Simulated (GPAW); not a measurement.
Runs of GPAW 26.7.0 on ZrSeS. The cell holds a slab with vacuum, 6 atoms: a = 3.750 Å, b = 3.750 Å, c = 24.232 Å, α = 90.00°, β = 90.00°, γ = 120.00°. 

```tsv
task	level	potentials or basis	cell	series job	gap on the mesh (eV)	work function (eV)
relaxation of the atoms	PBEsol	PAW data sets generated in the run's folder for this functional, pw	atoms relaxed from: the (0 0 1) slab of ZrSeS, cut from the database cell, not relaxed	-	0.73	5.48
relaxation of the atoms	vdW-DF-cx	GPAW PAW data sets (gpaw-data 1.2.1), pw	atoms relaxed from: the (0 0 1) slab of ZrSeS, cut from the database cell, not relaxed	-	0.76	(a)
relaxation of the atoms	BEEF-vdW	GPAW PAW data sets (gpaw-data 1.2.1), pw	atoms relaxed from: the (0 0 1) slab of ZrSeS, cut from the database cell, not relaxed	-	(b)	5.80
relaxation of the atoms	LDA	the program's PAW data sets (release 1.2.1) made for this functional, pw	atoms relaxed from: the (0 0 1) slab of ZrSeS, cut from the database cell, not relaxed	-	0.72	5.61
relaxation of the atoms	RPBE	the program's PAW data sets (release 1.2.1) made for this functional, pw	atoms relaxed from: the (0 0 1) slab of ZrSeS, cut from the database cell, not relaxed	-	0.81	5.40
```

Alike in all rows: no spin polarisation; k mesh 5 × 5 × 1; cutoff (eV) 450; smearing fermi-dirac 0.05 eV; the mesh is coarse, so values aren't converged.

Q: Fill in the values left out.

A: (a) 5.60; (b) 0.86.

Caveats: the Fermi level lies in a gap; the real-space grid changes only in steps as the cell moves; without dispersion, layers of such crystals drift apart on relaxing, which shifts levels and gaps (some runs).

A k mesh can miss the band edges, and the runs leave out spin-orbit coupling on Se, Zr.

Runs at the PBE level aren't shown here.

Wall time of the runs with 6 atoms in the input: LDA relaxation, 5.8 min; PBEsol relaxation, 6.3 min; BEEF-vdW relaxation, 6.3 min; vdW-DF-cx relaxation, 7.1 min; RPBE relaxation, 9.1 min. They ran on one thread of Arm Neoverse V1. The times give a sense of scale, and aren't a controlled comparison. The hosts were shared with other jobs.
